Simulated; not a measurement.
# Calculated gradients around a point defect for HfO2 with La replacing Hf

Defect: La replacing Hf, cell charge -1, 24 atoms; a supercell of HfO2 (fluorite type, Fm-3m) built from an entry of the Crystallography Open Database (COD), with the ions relaxed around the defect (PBE).

Space group Fm-3m (No. 225); a = 10.2300 Å.

```
site  Wyckoff  site symmetry       x       y       z
  La       4a           m-3m  0.0000  0.0000  0.0000
 Hf2      24d           m.mm  0.2500  0.2500  0.0000
 Hf8       4b           m-3m  0.5000  0.5000  0.5000
  O9      32f            .3m  0.1336  0.1336  0.1336
 O12      32f            .3m  0.6227  0.3773  0.3773
```

One atom of each set is listed; the run and its k-mesh use a cell of 24 atoms with edges of 7.23, 7.23, 7.23 Å.

Method: Kohn–Sham DFT, PBE, plane waves and PAW, scalar-relativistic, 420 eV cutoff, Γ-centred 3×3×3 k-points, Fermi–Dirac smearing 0.01 eV, cell charge -1.

V_zz is the principal component of the electric field gradient with the largest magnitude, η = (V_xx − V_yy)/V_zz and C_Q = eQV_zz/h.

Moments used: Q(139La) = 206.0 mb; Q(17O) = -25.58 mb; Q(177Hf) = 3365 mb.

Problem. What gradients do the nuclei at and around the defect feel?

Solution. The run is not spin-polarised.

| site | atoms alike | distance (Å) | V_zz (10²¹ V/m²) | η | C_Q (MHz) |
| --- | --- | --- | --- | --- | --- |
| La | 1 | 0.00 | 0.00 | – | 0 |
| O9 | 8 | 2.37 | -2.05 | 0.00 | 1.27 |
| Hf2 | 6 | 3.62 | -8.15 | 0.77 | -664 |
| O12 | 8 | 4.25 | -1.56 | 0.00 | 0.968 |
| Hf8 | 1 | 5.12 | 0.00 | – | 0 |

In the pure host every site is cubic and has no gradient, so all of these come from the defect and its images.

The impurity has 8 O at 2.37 Å.

The defect repeats with the cell of 24 atoms, so it feels its images. Hf2, O12 and Hf8 lie about as near to a second image as to the first, so V_zz and η there (zeros too) aren't those beside a lone defect. The relaxation keeps the site symmetry m-3m of the start, so the impurity can't leave its site; a start off the site could end lower. This high-symmetry form of HfO2 is unstable when cold, to shifts of the oxygen columns, towards the tetragonal form. The symmetry of the cell holds that distortion back, wholly or in part, and it would change the field gradients, the more the larger the distortion. A uniform background compensates the cell's charge. Without spin–orbit coupling the gradients at and beside Hf can be off by some per cent, at some sites by more. The cell keeps the host's lattice, and with the defect in it the PBE pressure is 6 GPa (in a charged cell this depends on the convention for the mean potential).

The run behind this (24 atoms in its input) needed 59 s of wall time on one thread of Arm Neoverse V1, with a peak memory of 0.75 GiB. Launch command: `dft run input.yaml --threads 1 --pin off --max-ram 3072MiB --backend cpu --events-out ev --progress --plain --runs-dir out`. The machine was shared, and the program was a development build.
